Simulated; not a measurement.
## What DFT gives for PbSeO$_{3}$

```xyz
10
Lattice="4.5366 0.0000 0.0000 0.0000 5.5050 0.0000 -1.8864 0.0000 6.3493" Properties=species:S:1:pos:R:3 pbc="T T T"
Pb    2.3291    1.3763    1.9118
Pb    0.3211    4.1288    4.4375
Se    0.0760    4.1288    1.0375
Se    2.5742    1.3763    5.3118
O     2.9598    4.1288    0.7873
O    -0.3097    1.3763    5.5620
O     0.2652    2.8186    2.1461
O     2.3850    0.0661    4.2032
O     2.3850    2.6865    4.2032
O     0.2652    5.4390    2.1461
```

Method: PBEsol, no spin polarisation; PAW, plane waves to 420 eV, 6×5×4 Γ-centred mesh, fermi-dirac occupations (width 0.1 eV), atoms fixed.

**Question.** Where is the largest force?

**Answer.** The largest is on O5 (and as large on other atoms): 0.88 eV/Å, components (-0.85, 0.00, -0.23). It makes 173° with the line to a nearest neighbour, Se3 at 1.67 Å, pointing away from it.

**Question.** Is there a gap, and of what kind?

**Answer.** The gap is 2.99 eV, indirect (the least direct gap found is 3.00 eV).

**Question.** Is it stable against the elements?

**Answer.** -1.07 eV an atom against the elements' usual phases (free molecules for gases, crystals otherwise, with no correction for O₂ or N₂), so it is bound against them; other compounds may still compete. Relaxing would lower it.

**Question.** Which orbitals make up the band edges?

**Answer.** Within 0.7 eV of the edges, the states project mainly on O p (73 %) and Pb s (12 %) below the gap and on Se p (32 %), Pb p (28 %) and O p (23 %) above it.

Origin: a database entry at a rescaled volume. Caveats: no spin-orbit coupling, which can shift this gap by tenths of an eV.

The run behind this (10 atoms in its input) took 1.8 min of wall time on one thread (processor not recorded). The program was a development build.
